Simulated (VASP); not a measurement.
# GaP in VASP: one cell, several levels of theory

Zincblende GaP is computed at one geometry. Runs: PBE, r2SCAN. The results are then set beside those of the unnamed code for the same cell.

The runs shown are made with VASP 6.6.1. PAW datasets, plane waves. No spin polarisation and no zero-point or thermal motion.

**The experiment to reproduce.**

From “Stacking defects in GaP nanowires: Electronic structure and optical properties”, 2018, arxiv:1810.01194, for a bulk crystal of GaP at 10 K: band gap 2.34 eV (indirect).

The runs below are set against these values where they give the same quantity.

**1. The system as given**

The cell comes from an earlier relaxation with r2SCAN in another program.

Space group F-43m (No. 216), cubic; a = 5.451 Å in the conventional setting, 20.24 Å³ an atom. Around Ga lie 4 P at 2.36 Å; around P lie 4 Ga at 2.36 Å.

As a file:

```
CELL_PARAMETERS angstrom
0.00000 2.72540 2.72540
2.72540 0.00000 2.72540
2.72540 2.72540 0.00000
ATOMIC_POSITIONS crystal
Ga 0.00000 0.00000 0.00000
P 0.25000 0.25000 0.25000
```

**2. PBE**

File INCAR:

```
ENCUT = 520.000000
SIGMA = 0.020000
EDIFF = 1.00e-07
GGA = PE
PREC = Accurate
IBRION = -1
ISIF = 2
ISMEAR = -1
NBANDS = 16
NELM = 120
NSW = 0
LASPH = .TRUE.
LCHARG = .TRUE.
LELF = .TRUE.
LWAVE = .FALSE.
LREAL = .FALSE.
```

File KPOINTS:

```
KPOINTS created by Atomic Simulation Environment
0
Gamma
8 8 8
0 0 0
```

File KPOINTS_OPT:

```
special points
7
Reciprocal
0.0000000000 0.0000000000 0.0000000000 1
-0.5000000000 -0.5000000000 0.0000000000 1
-0.3750000000 -0.3750000000 0.2500000000 1
-0.3750000000 0.0000000000 0.3750000000 1
0.0000000000 0.0000000000 0.5000000000 1
-0.5000000000 -0.2500000000 0.2500000000 1
0.0000000000 0.4244790000 0.4244790000 1
```

File POSCAR:

```
Ga P
 1.0000000000000000
    -0.0000000000000000    2.7253992946765000    2.7253992946765000
     2.7253992946765000    0.0000000000000000    2.7253992946765000
     2.7253992946765000    2.7253992946765000    0.0000000000000000
 Ga  P
   1   1
Cartesian
  0.0000000000000000 -0.0000000000000000 -0.0000000000000000
  1.3626996473382502  1.3626996473382502  1.3626996473382502
```

Potentials: the recommended PBE PAW datasets, 18 valence electrons in the neutral cell.

The run is started by

```console
mpirun -np 1 vasp_std
```

Standard output, without the iteration lines:

```text
POSCAR found type information on POSCAR GaP
 POSCAR found :  2 types and       2 ions
 LDA part: xc-table for (Slater+PW92), standard interpolation
 POSCAR, INCAR and KPOINTS ok, starting setup
 FFT: planning ... GRIDC
 FFT: planning ... GRID_SOFT
 FFT: planning ... GRID
 WAVECAR not read
 entering main loop
 Start KPOINTS_OPT (optional k-point list driver)
k-point batch [1-7\7]
```

OSZICAR:

```text
N       E                     dE             d eps       ncg     rms          rms(c)
DAV:   1     0.776017221012E+02    0.77602E+02   -0.90855E+03   960   0.161E+03
DAV:   2    -0.355796138116E+01   -0.81160E+02   -0.77395E+02  1040   0.302E+02
DAV:   3    -0.929559644265E+01   -0.57376E+01   -0.57208E+01  1176   0.636E+01
DAV:   4    -0.938376476806E+01   -0.88168E-01   -0.88151E-01  1160   0.848E+00
DAV:   5    -0.938556689843E+01   -0.18021E-02   -0.18020E-02  1184   0.104E+00    0.425E+00
DAV:   6    -0.914255799318E+01    0.24301E+00   -0.37730E-01  1424   0.105E+01    0.281E+00
DAV:   7    -0.911539361343E+01    0.27164E-01   -0.95543E-02  1256   0.207E+00    0.112E+00
DAV:   8    -0.911568575735E+01   -0.29214E-03   -0.13358E-02  1072   0.140E+00    0.196E-01
DAV:   9    -0.911608166245E+01   -0.39591E-03   -0.13257E-03  1184   0.503E-01    0.797E-02
DAV:  10    -0.911615271315E+01   -0.71051E-04   -0.11141E-04  1416   0.116E-01    0.385E-02
DAV:  11    -0.911622376550E+01   -0.71052E-04   -0.96373E-05  1096   0.797E-02    0.496E-03
DAV:  12    -0.911622345086E+01    0.31463E-06   -0.26268E-06  1128   0.206E-02    0.315E-03
DAV:  13    -0.911622374146E+01   -0.29059E-06   -0.79577E-07  1192   0.730E-03    0.191E-03
DAV:  14    -0.911622377526E+01   -0.33797E-07   -0.24470E-08   872   0.125E-03
   1 F= -.91162238E+01 E0= -.91162238E+01  d E =-.190357E-11
       N       E                     dE             ncg
DAV:   1     0.540032931515E+03   -0.38812E+04      224
DAV:   2    -0.608080974519E+02   -0.60084E+03      248
DAV:   3    -0.109745290985E+03   -0.48937E+02      304
DAV:   4    -0.110457176412E+03   -0.71189E+00      264
DAV:   5    -0.110470783555E+03   -0.13607E-01      296
DAV:   6    -0.110471403282E+03   -0.61973E-03      320
DAV:   7    -0.110471408212E+03   -0.49301E-05      312
DAV:   8    -0.110471408303E+03   -0.90813E-07      240
```

The lines after F= are the extra pass for the points of KPOINTS_OPT, at fixed density; their E is not a total energy.

Parts of OUTCAR:

```text
k-points           NKPTS =     29   k-points in BZ     NKDIM =     29   number of bands    NBANDS=     16

   NELECT =      18.0000    total number of electrons

   dimension x,y,z NGX =    30 NGY =   30 NGZ =   30
   dimension x,y,z NGXF=    60 NGYF=   60 NGZF=   60

  energy-cutoff  :      520.00
  volume of cell :       40.49
      direct lattice vectors                 reciprocal lattice vectors
     0.000000000  2.725399295  2.725399295    -0.183459356  0.183459356  0.183459356
     2.725399295  0.000000000  2.725399295     0.183459356 -0.183459356  0.183459356
     2.725399295  2.725399295  0.000000000     0.183459356  0.183459356 -0.183459356

 k-points in reciprocal lattice and weights: KPOINTS created by Atomic Simulation Env
   0.00000000  0.00000000  0.00000000       0.002
   0.12500000  0.00000000  0.00000000       0.016
   0.25000000  0.00000000  0.00000000       0.016
   0.37500000  0.00000000  0.00000000       0.016
   0.50000000  0.00000000  0.00000000       0.008
   0.12500000  0.12500000  0.00000000       0.012
   0.25000000  0.12500000  0.00000000       0.047
   0.37500000  0.12500000  0.00000000       0.047
[... 21 more k-points ...]

 E-fermi :   5.0859

 k-point     1 :       0.0000    0.0000    0.0000
  band No.  band energies     occupation
      1      -9.9002      2.00000
      2      -9.9002      2.00000
      3      -9.9002      2.00000
      4      -9.8005      2.00000
      5      -9.8005      2.00000
      6      -7.8397      2.00000
      7       4.6509      2.00000
      8       4.6509      2.00000
      9       4.6509      2.00000
     10       6.4759      0.00000
     11       8.5402      0.00000
     12       8.5402      0.00000
     13       8.5402      0.00000
     14      13.4569      0.00000
     15      14.4379      0.00000
     16      14.4379      0.00000

 k-point     2 :       0.1250    0.0000    0.0000
  band No.  band energies     occupation
      1      -9.9139      2.00000
      2      -9.8955      2.00000
      3      -9.8955      2.00000
      4      -9.8006      2.00000
      5      -9.8006      2.00000
      6      -7.6373      2.00000
      7       3.0229      2.00000
      8       4.4214      2.00000
      9       4.4214      2.00000
     10       7.1006      0.00000
     11       8.8900      0.00000
     12       8.8900      0.00000
     13       9.1222      0.00000
     14      13.8154      0.00000
     15      13.8154      0.00000
     16      14.3525      0.00000

 k-point     3 :       0.2500    0.0000    0.0000
  band No.  band energies     occupation
      1      -9.9440      2.00000
      2      -9.8855      2.00000
      3      -9.8855      2.00000
      4      -9.7993      2.00000
      5      -9.7993      2.00000
      6      -7.0639      2.00000
      7       0.7766      2.00000
      8       3.9889      2.00000
      9       3.9889      2.00000
     10       6.8070      0.00000
     11       9.3968      0.00000
     12       9.3968      0.00000
     13      11.0025      0.00000
     14      13.6328      0.00000
     15      13.6328      0.00000
     16      14.5795      0.00000

 k-point     4 :       0.3750    0.0000    0.0000
  band No.  band energies     occupation
      1      -9.9711      2.00000
      2      -9.8778      2.00000
      3      -9.8778      2.00000
      4      -9.7955      2.00000
      5      -9.7955      2.00000
      6      -6.2642      2.00000
      7      -1.1147      2.00000
      8       3.6541      2.00000
      9       3.6541      2.00000
     10       6.4519      0.00000
     11       9.4430      0.00000
     12       9.4430      0.00000
     13      12.6716      0.00000
     14      14.5004      0.00000
     15      14.8298      0.00000
     16      14.8298      0.00000

 k-point     5 :       0.5000    0.0000    0.0000
  band No.  band energies     occupation
      1      -9.9817      2.00000
      2      -9.8754      2.00000
      3      -9.8754      2.00000
      4      -9.7932      2.00000
      5      -9.7932      2.00000
      6      -5.7742      2.00000
      7      -1.9793      2.00000
      8       3.5337      2.00000
      9       3.5337      2.00000
     10       6.3228      0.00000
     11       9.3722      0.00000
     12       9.3722      0.00000
     13      12.9373      0.00000
     14      15.5392      0.00000
     15      16.3376      0.00000
     16      16.3376      0.00000

[... the tables of k-points 6 to 29 left out ...]

  Total        0.6234360      0.6234360      0.6234360     -0.0000000      0.0000000     -0.0000000
  in kB       24.6707317     24.6707317     24.6707317     -0.0000000      0.0000000     -0.0000000
  external PRESSURE =      24.6707317 kB  Pullay stress =       0.0000000 kB

 POSITION                                       TOTAL-FORCE (eV/Angst)
 -----------------------------------------------------------------------------------
      0.00000      0.00000      0.00000        -0.000000     -0.000000     -0.000000
      1.36270      1.36270      1.36270         0.000000      0.000000      0.000000
 -----------------------------------------------------------------------------------
    total drift:                                0.000002      0.000002      0.000002

  FREE ENERGIE OF THE ION-ELECTRON SYSTEM (eV)
  ---------------------------------------------------
  free  energy   TOTEN  =        -9.1162237753 eV

  energy  without entropy=       -9.1162237753  energy(sigma->0) =       -9.11622378
```

Hardware: 1 MPI rank of Intel Xeon Platinum 8488C, shared host.

The levels at the points of KPOINTS_OPT are read from vasprun.xml.

Levels at the named points, in eV from the top of band v (v: the last filled band by count, c: the next):

```
point    v−1      v     c   c+1
    Γ   0.00   0.00  1.83  3.89
    X  -2.68  -2.68  1.66  1.82
    U  -3.93  -2.25  2.19  4.80
    K  -3.93  -2.25  2.19  4.80
    L  -1.12  -1.12  1.67  4.72
    W  -3.57  -3.42  4.71  4.86
```

The PBE gap is 1.59 eV and indirect (Γ to (0.00, 0.42, 0.42)), with 1.83 eV as the least direct one. Pressure: 2.47 GPa; the forces vanish within 0.01 eV/Å.

The maps below are laid out on this run's own conventional cell (a, b, c = 5.451, 5.451, 5.451 Å).

Density in a lattice plane of the grid's cell (edges 5.45 and 5.45 Å, at 0.000 of the third edge), which holds Ga.

Values in e/Å³, 12 rows by 12 columns:
```
 7.49  3.19  0.38  0.15  0.07  0.04  0.03  0.04  0.07  0.15  0.38  3.20
 0.63  0.38  0.24  0.17  0.11  0.07  0.06  0.07  0.11  0.17  0.24  0.38
 0.14  0.15  0.17  0.18  0.17  0.15  0.14  0.15  0.17  0.18  0.17  0.15
 0.06  0.07  0.11  0.17  0.24  0.38  0.63  0.38  0.24  0.17  0.11  0.07
 0.03  0.04  0.07  0.15  0.38  3.19  7.49  3.20  0.38  0.15  0.07  0.04
 0.02  0.03  0.06  0.14  0.63  7.49 16.50  7.49  0.63  0.14  0.06  0.03
 0.03  0.04  0.07  0.15  0.38  3.20  7.49  3.19  0.38  0.15  0.07  0.04
 0.06  0.07  0.11  0.17  0.24  0.38  0.63  0.38  0.24  0.17  0.11  0.07
 0.14  0.15  0.17  0.18  0.17  0.15  0.14  0.15  0.17  0.18  0.17  0.15
 0.63  0.38  0.24  0.17  0.11  0.07  0.06  0.07  0.11  0.17  0.24  0.38
 7.49  3.20  0.38  0.15  0.07  0.04  0.03  0.04  0.07  0.15  0.38  3.19
16.50  7.49  0.63  0.14  0.06  0.03  0.02  0.03  0.06  0.14  0.63  7.49
```
Columns run along the first of these edges and rows up along the second, over one cell in 12 and 12 even steps from the bottom left corner. Atoms in the plane (fractional): Ga at (0.00, 0.00), Ga at (0.50, 0.50).

ELF in the same plane.

Ten even steps from '0' (0.01) to '9' (0.56):
```
002455531000000013555420
224556653100000135665542
455679875321012357897655
456799987542224578999765
446799999764446799999764
224578999765456799987542
012357897655455679875321
000135665542224556653100
000013555420002455531000
000012444311411344421000
000013555420002455531000
000135665542224556653100
012357897655455679875321
224578999765456799987542
446799999764446799999764
456799987542224578999765
455679875321012357897655
224556653100000135665542
002455531000000013555420
411344421000000012444311
```
Columns run along the first of these edges and rows up along the second, over one cell in 24 and 20 even steps from the bottom left corner. Atoms in the plane (fractional): Ga at (0.00, 0.00), Ga at (0.50, 0.50).

Both are smooth fields of the valence electrons: close to the nuclei they are not physical.

The highest ELF values outside the cores: 0.91 on the P–Ga line, 0.9 Å from P.

(Part 1 of 2 ends here.)
